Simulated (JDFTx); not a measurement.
# CsH (Fm-3m) in JDFTx: equation of state

How stiff is CsH in PBEsol, and what volume does it want? The cell is scaled to several volumes.

Program: JDFTx 1.7.0 (patched build). These are calculated values, not measurements. Logs are shortened: lines on timing, memory, paths and dates and some standing lists are left out, and cuts for length are marked. The log counts tension as positive stress, the text compression.

## (1) The crystal as given

The structure is cubic, space group Fm-3m (No. 225). Conventional cell: a = 6.376 Å, b = 6.376 Å, c = 6.376 Å, α = 90.00°, β = 90.00°, γ = 90.00°. Around Cs (site symmetry m-3m) lie 6 H at 3.19 Å. H (site symmetry m-3m) has 6 Cs at 3.19 Å as nearest neighbours.

## (2) Equation of state, PBEsol, 30.46 Å³/atom (volume scaled by 0.94)

CsH.in reads:

```
lattice \
    0.0000000000     5.9014644816     5.9014644816 \
    5.9014644816     0.0000000000     5.9014644816 \
    5.9014644816     5.9014644816     0.0000000000
coords-type Lattice
ion Cs     0.0000000000     0.0000000000     0.0000000000 1
ion H      0.5000000000     0.5000000000     0.5000000000 1

ion-species pseudo/Cs.upf
ion-species pseudo/H.upf
elec-cutoff 36 288
elec-ex-corr gga-PBEsol
kpoint-folding 7 7 7
elec-smearing Fermi 0.0018374661
elec-n-bands 10
electronic-SCF nIterations 100 energyDiffThreshold 1e-09
electronic-minimize nIterations 30 energyDiffThreshold 1e-7
forces-output-coords Cartesian

dump-name run.$VAR
dump End Ecomponents EigStats BandEigs Kpoints Forces Stress
```

Potentials or basis: PseudoDojo-SR-PBEsol-0.4.1-standard with smoothed tails.

Command:

```sh
> jdftx -c 1 -i CsH.in -o CsH.out
```

Output:

```text
*************** JDFTx 1.7.0 (patched build) ***************

Input parsed successfully to the following command list (including defaults):
[... the input with its defaults ...]

---------- Setting up symmetries ----------

Found 48 point-group symmetries of the bravais lattice
Found 48 space-group symmetries with basis
Applied RMS atom displacement 0 bohrs to make symmetries exact.

---------- Initializing the Grid ----------
R =
[            0      5.90146      5.90146  ]
[      5.90146            0      5.90146  ]
[      5.90146      5.90146            0  ]
unit cell volume = 411.064
G =
[  -0.532341   0.532341   0.532341  ]
[   0.532341  -0.532341   0.532341  ]
[   0.532341   0.532341  -0.532341  ]
Minimum fftbox size, Smin = [  64  64  64  ]
Chosen fftbox size, S = [  64  64  64  ]

---------- Initializing tighter grid for wavefunction operations ----------
R =
[            0      5.90146      5.90146  ]
[      5.90146            0      5.90146  ]
[      5.90146      5.90146            0  ]
unit cell volume = 411.064
G =
[  -0.532341   0.532341   0.532341  ]
[   0.532341  -0.532341   0.532341  ]
[   0.532341   0.532341  -0.532341  ]
Minimum fftbox size, Smin = [  48  48  48  ]
Chosen fftbox size, S = [  48  48  48  ]

---------- Exchange Correlation functional ----------
Initalized PBEsol GGA exchange.
Initalized PBEsol GGA correlation.

---------- Setting up pseudopotentials ----------
Width of ionic core gaussian charges (only for fluid interactions / plotting) set to 0

Reading pseudopotential file 'pseudo/Cs.upf':
  'Cs' pseudopotential, 'PBESOL' functional
  Generated using ONCVPSP code by D. R. Hamann
  9 valence electrons, 3 orbitals, 8 projectors, 1001 radial grid points, with lMax = 3
    5S    l: 0   occupation:  2.0   eigenvalue: -0.984456
    5P    l: 1   occupation:  6.0   eigenvalue: -0.497784
    6S    l: 0   occupation:  1.0   eigenvalue: -0.076577
  WARNING: large normalization error in atomic orbital 2s (integral: 0.963582).
  Core radius for overlap checks: 2.04 bohrs.

Reading pseudopotential file 'pseudo/H.upf':
  'H' pseudopotential, 'PBESOL' functional
  Generated using ONCVPSP code by D. R. Hamann
  1 valence electrons, 1 orbitals, 3 projectors, 1001 radial grid points, with lMax = 1
    1S    l: 0   occupation:  1.0   eigenvalue: -0.232696
  Core radius for overlap checks: 0.96 bohrs.

Initialized 2 species with 2 total atoms.

Folded 1 k-points by 7x7x7 to 343 k-points.

---------- Setting up k-points, bands, fillings ----------
Reduced to 20 k-points under symmetry.
Computing the number of bands and number of electrons
Calculating initial fillings.
nElectrons:  10.000000   nBands: 10   nStates: 20

----- Setting up reduced wavefunction bases (one per k-point) -----
average nbasis = 4240.207 , ideal nbasis = 4240.891

---------- Setting up ewald sum ----------
Optimum gaussian width for ewald sums = 2.680343 bohr.
Real space sum over 1331 unit cells with max indices [  5  5  5  ]
Reciprocal space sum over 2197 terms with max indices [  6  6  6  ]

---------- Allocating electronic variables ----------
Initializing wave functions:  linear combination of atomic orbitals
Note: number of bands (10) exceeds available atomic orbitals (6)
Cs pseudo-atom occupations:   s ( 2 1 )  p ( 6 )
H pseudo-atom occupations:   s ( 1 )
	FillingsUpdate:  mu: +0.280782711  nElectrons: 10.000000
LCAOMinimize: Iter:   0  F: -21.0023271056352669  |grad|_K:  5.068e-03  alpha:  1.000e+00
	FillingsUpdate:  mu: +0.264258824  nElectrons: 10.000000
LCAOMinimize: Iter:   1  F: -21.0226108283069166  |grad|_K:  1.081e-04  alpha:  6.898e-01  linmin:  3.659e-01  cgtest: -6.663e-01
	FillingsUpdate:  mu: +0.264143791  nElectrons: 10.000000
[... 4 lines of inner loops ...]
LCAOMinimize: Iter:   4  F: -21.0226198584925292  |grad|_K:  1.374e-07  alpha:  9.635e-01  linmin:  4.493e-04  cgtest: -6.599e-03
	FillingsUpdate:  mu: +0.264302423  nElectrons: 10.000000
LCAOMinimize: Iter:   5  F: -21.0226198585088540  |grad|_K:  2.374e-08  alpha:  8.640e-01  linmin:  1.166e-04  cgtest:  1.074e-03
LCAOMinimize: Converged (|Delta F|<1.000000e-06 for 2 iters).

-------- Electronic minimization -----------
Will mix electronic density at each iteration.
	FillingsUpdate:  mu: +0.264302423  nElectrons: 10.000000
	FillingsUpdate:  mu: +0.191725222  nElectrons: 10.000000
SCF: Cycle:  0   F: -21.049438232986201   dF: -2.682e-02   |Residual|: 6.871e-02   |deigs|: 2.544e-01
	FillingsUpdate:  mu: +0.182413059  nElectrons: 10.000000
SCF: Cycle:  1   F: -21.052692832427407   dF: -3.255e-03   |Residual|: 2.564e-02   |deigs|: 1.005e-02
	FillingsUpdate:  mu: +0.177438350  nElectrons: 10.000000
SCF: Cycle:  2   F: -21.053303432251717   dF: -6.106e-04   |Residual|: 3.967e-03   |deigs|: 3.545e-03
	FillingsUpdate:  mu: +0.177513395  nElectrons: 10.000000
SCF: Cycle:  3   F: -21.053326326774680   dF: -2.289e-05   |Residual|: 1.330e-03   |deigs|: 7.421e-04
	FillingsUpdate:  mu: +0.177228288  nElectrons: 10.000000
SCF: Cycle:  4   F: -21.053339906544753   dF: -1.358e-05   |Residual|: 3.463e-04   |deigs|: 3.774e-04
	FillingsUpdate:  mu: +0.177237328  nElectrons: 10.000000
SCF: Cycle:  5   F: -21.053346261441352   dF: -6.355e-06   |Residual|: 1.162e-04   |deigs|: 2.331e-04
	FillingsUpdate:  mu: +0.177230935  nElectrons: 10.000000
SCF: Cycle:  6   F: -21.053349395889445   dF: -3.134e-06   |Residual|: 5.890e-05   |deigs|: 1.991e-04
	FillingsUpdate:  mu: +0.177233063  nElectrons: 10.000000
SCF: Cycle:  7   F: -21.053351004114649   dF: -1.608e-06   |Residual|: 5.218e-05   |deigs|: 1.690e-04
	FillingsUpdate:  mu: +0.177231148  nElectrons: 10.000000
SCF: Cycle:  8   F: -21.053351954586450   dF: -9.505e-07   |Residual|: 6.067e-05   |deigs|: 1.546e-04
	FillingsUpdate:  mu: +0.177232015  nElectrons: 10.000000
SCF: Cycle:  9   F: -21.053352475668547   dF: -5.211e-07   |Residual|: 1.016e-04   |deigs|: 1.447e-04
	FillingsUpdate:  mu: +0.177228809  nElectrons: 10.000000
SCF: Cycle: 10   F: -21.053352751700377   dF: -2.760e-07   |Residual|: 9.330e-05   |deigs|: 1.331e-04
	FillingsUpdate:  mu: +0.177226649  nElectrons: 10.000000
SCF: Cycle: 11   F: -21.053352898366860   dF: -1.467e-07   |Residual|: 9.192e-05   |deigs|: 1.257e-04
	FillingsUpdate:  mu: +0.177225947  nElectrons: 10.000000
SCF: Cycle: 12   F: -21.053352981748503   dF: -8.338e-08   |Residual|: 9.084e-05   |deigs|: 1.133e-04
	FillingsUpdate:  mu: +0.177225569  nElectrons: 10.000000
SCF: Cycle: 13   F: -21.053353031097696   dF: -4.935e-08   |Residual|: 9.680e-05   |deigs|: 9.478e-05
	FillingsUpdate:  mu: +0.177222902  nElectrons: 10.000000
SCF: Cycle: 14   F: -21.053353058684426   dF: -2.759e-08   |Residual|: 7.066e-05   |deigs|: 7.932e-05
	FillingsUpdate:  mu: +0.177220316  nElectrons: 10.000000
SCF: Cycle: 15   F: -21.053353075079759   dF: -1.640e-08   |Residual|: 4.686e-05   |deigs|: 5.747e-05
	FillingsUpdate:  mu: +0.177220978  nElectrons: 10.000000
SCF: Cycle: 16   F: -21.053353082475354   dF: -7.396e-09   |Residual|: 5.818e-05   |deigs|: 6.064e-05
	FillingsUpdate:  mu: +0.177217247  nElectrons: 10.000000
SCF: Cycle: 17   F: -21.053353089814511   dF: -7.339e-09   |Residual|: 1.619e-05   |deigs|: 5.488e-05
	FillingsUpdate:  mu: +0.177218159  nElectrons: 10.000000
SCF: Cycle: 18   F: -21.053353092596950   dF: -2.782e-09   |Residual|: 1.119e-05   |deigs|: 1.936e-05
	FillingsUpdate:  mu: +0.177218439  nElectrons: 10.000000
SCF: Cycle: 19   F: -21.053353094693673   dF: -2.097e-09   |Residual|: 2.081e-05   |deigs|: 3.475e-05
	FillingsUpdate:  mu: +0.177217203  nElectrons: 10.000000
SCF: Cycle: 20   F: -21.053353096045356   dF: -1.352e-09   |Residual|: 8.980e-06   |deigs|: 1.873e-05
	FillingsUpdate:  mu: +0.177216334  nElectrons: 10.000000
SCF: Cycle: 21   F: -21.053353096898839   dF: -8.535e-10   |Residual|: 1.913e-06   |deigs|: 4.434e-05
	FillingsUpdate:  mu: +0.177216300  nElectrons: 10.000000
SCF: Cycle: 22   F: -21.053353097384797   dF: -4.860e-10   |Residual|: 1.375e-06   |deigs|: 2.460e-05
SCF: Converged (|Delta E|<1.000000e-09 for 2 iters).

Setting wave functions to eigenvectors of Hamiltonian

# Stress tensor in Cartesian coordinates [Eh/a0^3]:
[ -5.48875e-07            0            0  ]
[            0 -5.48875e-07            0  ]
[            0            0 -5.48875e-07  ]

# Ionic positions in lattice coordinates:
ion Cs   0.000000000000000   0.000000000000000   0.000000000000000 1
ion H   0.500000000000000   0.500000000000000   0.500000000000000 1

# Forces in Cartesian coordinates:
force Cs  -0.000000000000000   0.000000000000000   0.000000000000000 1
force H  -0.000000000000000   0.000000000000000   0.000000000000000 1

# Energy components:
   Eewald =      -16.7574456830985561
       EH =        3.0383813990658659
     Eloc =      -11.9948330419746441
      Enl =        3.2510239161598347
      Exc =       -7.1851958501884861
 Exc_core =        2.9057382638288010
       KE =        5.6889778988227242
-------------------------------------
     Etot =      -21.0533530973844591
       TS =        0.0000000000003358
-------------------------------------
        F =      -21.0533530973847967

IonicMinimize: Iter:   0  F: -21.053353097384797  |grad|_K:  5.424e-41
IonicMinimize: Converged (|grad|_K<1.000000e-04).

#--- Lowdin population analysis ---
# oxidation-state Cs +0.685
# oxidation-state H -0.603

Dumping 'run.eigStats' ...
	eMin: -0.651076 at state 0 ( [ +0.000000 +0.000000 +0.000000 ] spin 0 )
	HOMO: +0.133997 at state 3 ( [ +0.000000 +0.000000 +0.428571 ] spin 0 )
	mu  : +0.177216
	LUMO: +0.219994 at state 3 ( [ +0.000000 +0.000000 +0.428571 ] spin 0 )
	eMax: +0.463423 at state 15 ( [ +0.000000 +0.428571 -0.428571 ] spin 0 )
	HOMO-LUMO gap: +0.085996
	Optical gap  : +0.085996 at state 3 ( [ +0.000000 +0.000000 +0.428571 ] spin 0 )
Done!
[note: mu as printed may lie anywhere between the filled and the empty levels]
```

It took 47 s on 1 thread of Intel Xeon 6975P-C (Granite Rapids), shared host; peak memory 0.14 GiB.

What came out:

- Free energy: -572.8909 eV
- Pressure: 0.0 GPa
- Band gap on the k mesh: 2.34 eV, direct
- Loewdin charges: Cs +0.69; H -0.60 e

Caveat: spin-orbit coupling is left out, which moves the levels of the heavy elements; an odd mesh through Γ misses points on the zone boundary, where band edges often lie.

## (3) Equation of state, PBEsol, 31.10 Å³/atom (volume scaled by 0.96)

CsH.in, as its differences from that of step 2:

```diff
@@ -1,5 +1,5 @@
 lattice \
-    0.0000000000     5.9014644816     5.9014644816 \
-    5.9014644816     0.0000000000     5.9014644816 \
-    5.9014644816     5.9014644816     0.0000000000
+    0.0000000000     5.9430254599     5.9430254599 \
+    5.9430254599     0.0000000000     5.9430254599 \
+    5.9430254599     5.9430254599     0.0000000000
 coords-type Lattice
@@ -20,2 +20,2 @@
 dump-name run.$VAR
-dump End Ecomponents EigStats BandEigs Kpoints Forces Stress
+dump End Ecomponents EigStats BandEigs Kpoints Forces Stress ElecDensity Dtot KEdensity
```

Potentials or basis: PseudoDojo-SR-PBEsol-0.4.1-standard with smoothed tails.

Command:

```sh
> jdftx -c 1 -i CsH.in -o CsH.out
```

It took 56 s on 1 thread of Intel Xeon 6975P-C (Granite Rapids), shared host; peak memory 0.17 GiB.

It converged, with:

| Quantity | Value |
| --- | --- |
| Free energy | -572.8903 eV |
| Pressure | -0.2 GPa |
| Band gap on the k mesh | 2.37 eV, direct |
| Loewdin charges | Cs +0.68; H -0.60 e |

Caveat: spin-orbit coupling is left out, which moves the levels of the heavy elements; an odd mesh through Γ misses points on the zone boundary, where band edges often lie.

## (4) Equation of state, PBEsol, 31.75 Å³/atom (volume scaled by 0.98)

CsH.in, as its differences from that of step 3:

```diff
@@ -1,5 +1,5 @@
 lattice \
-    0.0000000000     5.9430254599     5.9430254599 \
-    5.9430254599     0.0000000000     5.9430254599 \
-    5.9430254599     5.9430254599     0.0000000000
+    0.0000000000     5.9840131377     5.9840131377 \
+    5.9840131377     0.0000000000     5.9840131377 \
+    5.9840131377     5.9840131377     0.0000000000
 coords-type Lattice
```

Command:

```sh
> jdftx -c 1 -i CsH.in -o CsH.out
```

Run time: 49 s. Hardware: 1 thread of Intel Xeon 6975P-C (Granite Rapids), shared host; peak memory 0.17 GiB.

The run converged. Its results:

| Quantity | Value |
| --- | --- |
| Free energy | -572.8880 eV |
| Pressure | -0.4 GPa |
| Band gap on the k mesh | 2.39 eV, direct |
| Loewdin charges | Cs +0.68; H -0.60 e |

Caveat: spin-orbit coupling is left out, which moves the levels of the heavy elements; an odd mesh through Γ misses points on the zone boundary, where band edges often lie.

## (5) Equation of state, PBEsol, 32.40 Å³/atom

CsH.in, as its differences from that of step 4:

```diff
@@ -1,5 +1,5 @@
 lattice \
-    0.0000000000     5.9840131377     5.9840131377 \
-    5.9840131377     0.0000000000     5.9840131377 \
-    5.9840131377     5.9840131377     0.0000000000
+    0.0000000000     6.0244468853     6.0244468853 \
+    6.0244468853     0.0000000000     6.0244468853 \
+    6.0244468853     6.0244468853     0.0000000000
 coords-type Lattice
```

Command:

```sh
> jdftx -c 1 -i CsH.in -o CsH.out
```

Run time: 56 s. Hardware: 1 thread of Intel Xeon 6975P-C (Granite Rapids), shared host; peak memory 0.16 GiB.

Results (log left out):

| Quantity | Value |
| --- | --- |
| Free energy | -572.8843 eV |
| Pressure | -0.5 GPa |
| Band gap on the k mesh | 2.41 eV, direct |
| Loewdin charges | Cs +0.68; H -0.60 e |

Caveat: spin-orbit coupling is left out, which moves the levels of the heavy elements; an odd mesh through Γ misses points on the zone boundary, where band edges often lie.

## (6) Equation of state, PBEsol, 33.05 Å³/atom (volume scaled by 1.02)

CsH.in, as its differences from that of step 5:

```diff
@@ -1,5 +1,5 @@
 lattice \
-    0.0000000000     6.0244468853     6.0244468853 \
-    6.0244468853     0.0000000000     6.0244468853 \
-    6.0244468853     6.0244468853     0.0000000000
+    0.0000000000     6.0643450473     6.0643450473 \
+    6.0643450473     0.0000000000     6.0643450473 \
+    6.0643450473     6.0643450473     0.0000000000
 coords-type Lattice
```

Potentials or basis: PseudoDojo-SR-PBEsol-0.4.1-standard with smoothed tails.

Command:

```sh
> jdftx -c 1 -i CsH.in -o CsH.out
```

Run time: 50 s. Hardware: 1 thread of Intel Xeon 6975P-C (Granite Rapids), shared host; peak memory 0.16 GiB.

It converged, with:

```yaml
Free_energy: -572.8794 eV
Pressure: -0.7 GPa
Band_gap_on_the_k_mesh: 2.43 eV, direct
Loewdin_charges: Cs +0.67; H -0.59 e
```

Caveat: spin-orbit coupling is left out, which moves the levels of the heavy elements; an odd mesh through Γ misses points on the zone boundary, where band edges often lie.

## (7) Equation of state, PBEsol, 33.70 Å³/atom (volume scaled by 1.04)

CsH.in, as its differences from that of step 6:

```diff
@@ -1,5 +1,5 @@
 lattice \
-    0.0000000000     6.0643450473     6.0643450473 \
-    6.0643450473     0.0000000000     6.0643450473 \
-    6.0643450473     6.0643450473     0.0000000000
+    0.0000000000     6.1037250147     6.1037250147 \
+    6.1037250147     0.0000000000     6.1037250147 \
+    6.1037250147     6.1037250147     0.0000000000
 coords-type Lattice
```

Command:

```sh
> jdftx -c 1 -i CsH.in -o CsH.out
```

It took 57 s on 1 thread of Intel Xeon 6975P-C (Granite Rapids), shared host; peak memory 0.16 GiB.

Results (log left out):

```
Free energy            : -572.8732 eV
Pressure               : -0.8 GPa
Band gap on the k mesh : 2.45 eV, direct
Loewdin charges        : Cs +0.67; H -0.59 e
```

Caveat: spin-orbit coupling is left out, which moves the levels of the heavy elements; an odd mesh through Γ misses points on the zone boundary, where band edges often lie.

## (8) Equation of state, PBEsol, 34.34 Å³/atom (volume scaled by 1.06)

CsH.in, as its differences from that of step 7:

```diff
@@ -1,5 +1,5 @@
 lattice \
-    0.0000000000     6.1037250147     6.1037250147 \
-    6.1037250147     0.0000000000     6.1037250147 \
-    6.1037250147     6.1037250147     0.0000000000
+    0.0000000000     6.1426032923     6.1426032923 \
+    6.1426032923     0.0000000000     6.1426032923 \
+    6.1426032923     6.1426032923     0.0000000000
 coords-type Lattice
```

Command:

```sh
> jdftx -c 1 -i CsH.in -o CsH.out
```

It took 54 s on 1 thread of Intel Xeon 6975P-C (Granite Rapids), shared host; peak memory 0.17 GiB.

Results (log left out):

- Free energy: -572.8660 eV
- Pressure: -1.0 GPa
- Band gap on the k mesh: 2.46 eV, direct
- Loewdin charges: Cs +0.67; H -0.59 e

Caveat: spin-orbit coupling is left out, which moves the levels of the heavy elements; an odd mesh through Γ misses points on the zone boundary, where band edges often lie.

## (9) Equation of state, PBEsol

Potentials or basis: PseudoDojo-SR-PBEsol-0.4.1-standard with smoothed tails.

No new run: the results of the series are fitted here.

What came out:

| Property | Result |
| --- | --- |
| Equilibrium volume | 30.53 Å³/atom (rough: see the caveat) |
| Bulk modulus | 10.1 GPa (rough) |

Energy against volume, from the lowest point:
| volume (Å³/atom) | energy (meV/atom) |
| --- | --- |
| 30.457 | 0.00 |
| 31.105 | 0.33 |
| 31.753 | 1.45 |
| 32.401 | 3.29 |
| 33.049 | 5.78 |
| 33.697 | 8.86 |
| 34.345 | 12.47 |

Caveat: the minimum lies near or beyond the end of the volumes run. The run has no spin-orbit coupling, so splittings on Cs are missing.
